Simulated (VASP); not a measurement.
Write the native input for VASP 6.6.1 that does the following.

- Task: G0W0 quasiparticle levels
- Functional: LDA
- Potentials or basis: VASP PAW LDA potentials, release 64 (Ga_d_GW, P_GW)
- Cutoff: 500 eV
- k mesh: 4 × 4 × 2
- Occupations: gaussian, width 0.01 eV
- Spin: no spin polarisation
- Ladder: free
- GW scheme: G0W0
- GW iterations: 1
- Cutoff of the response function: 150
- Frequency points: 50
- Empty bands: 337
- Further INCAR settings: ALGO = EVGW0; EDIFF = 1e-08; NBANDS = 355

The system is GaP.

```
Ga P
1.0
     3.84172    0.00000    0.00000
    -1.92086    3.32703    0.00000
     0.00000    0.00000    6.33293
Ga P
2 2
Cartesian
  0.0000 2.2180 0.0003
  1.9209 1.1090 3.1668
  0.0000 2.2180 2.3682
  1.9209 1.1090 5.5346
```

Measurements of this composition are mostly on another form, of space group No. 216.

These files were run (other wordings do the same):

POSCAR

```
GaP
1.0
    3.8417188846      0.0000000000      0.0000000000
   -1.9208594423      3.3270261483      0.0000000000
    0.0000000000      0.0000000000      6.3329327300
Ga P
2 2
Direct
    0.3333333333      0.6666666667      0.0000544900
    0.6666666667      0.3333333333      0.5000544900
    0.3333333333      0.6666666667      0.3739455100
    0.6666666667      0.3333333333      0.8739455100
```

INCAR.step1

```
  PREC = Accurate
  ENCUT = 500
  EDIFF = 1E-8
  ISMEAR = 0
  SIGMA = 0.01
  LREAL = False
  LASPH = True
  NELM = 100
  ALGO = Fast
  LWAVE = True
  LCHARG = False
  KPAR = 4
```

INCAR.step2

```
  PREC = Accurate
  ENCUT = 500
  EDIFF = 1E-8
  ISMEAR = 0
  SIGMA = 0.01
  LREAL = False
  LASPH = True
  NELM = 1
  ALGO = Exact
  LWAVE = True
  LCHARG = False
  NBANDS = 355
  LOPTICS = True
  ISTART = 1
  KPAR = 4
```

INCAR.step3

```
  PREC = Accurate
  ENCUT = 500
  EDIFF = 1E-8
  ISMEAR = 0
  SIGMA = 0.01
  LREAL = False
  LASPH = True
  ALGO = EVGW0
  LWAVE = False
  LCHARG = False
  NELMGW = 1
  NBANDS = 355
  ENCUTGW = 150
  NOMEGA = 50
  PRECFOCK = Fast
  ISTART = 1
  NBANDSGW = 26
  KPAR = 4
```

KPOINTS

```
regular mesh
0
Gamma
  4 4 2
```

Potentials or basis: VASP PAW LDA potentials, release 64 (Ga_d_GW, P_GW).

Launch:

```sh
$ cat potpaw_LDA.64/Ga_d_GW/POTCAR potpaw_LDA.64/P_GW/POTCAR > POTCAR
$ cp INCAR.step1 INCAR
$ mpirun -np 4 vasp_std > vasp.out
$ cp INCAR.step2 INCAR
$ mpirun -np 4 vasp_std > vasp.out
$ cp INCAR.step3 INCAR
$ mpirun -np 4 vasp_std > vasp.out
```

It gave:

```json
{
  "Band gap on the k mesh, mean-field level": "1.19 eV, direct",
  "Quasiparticle gap": "2.06 eV",
  "Least direct quasiparticle gap": "2.06 eV"
}
```

Caveat: the k mesh is coarse (spacing up to 0.50 Å⁻¹), so the values aren't converged; bands, screening cutoff and mesh are small and nothing is extrapolated, so the quasiparticle values aren't converged.

It took 3 min on 4 MPI ranks on Intel(R) Xeon(R) Platinum 8559C (Emerald Rapids), with other jobs on the host, peak memory 1 GiB a rank.
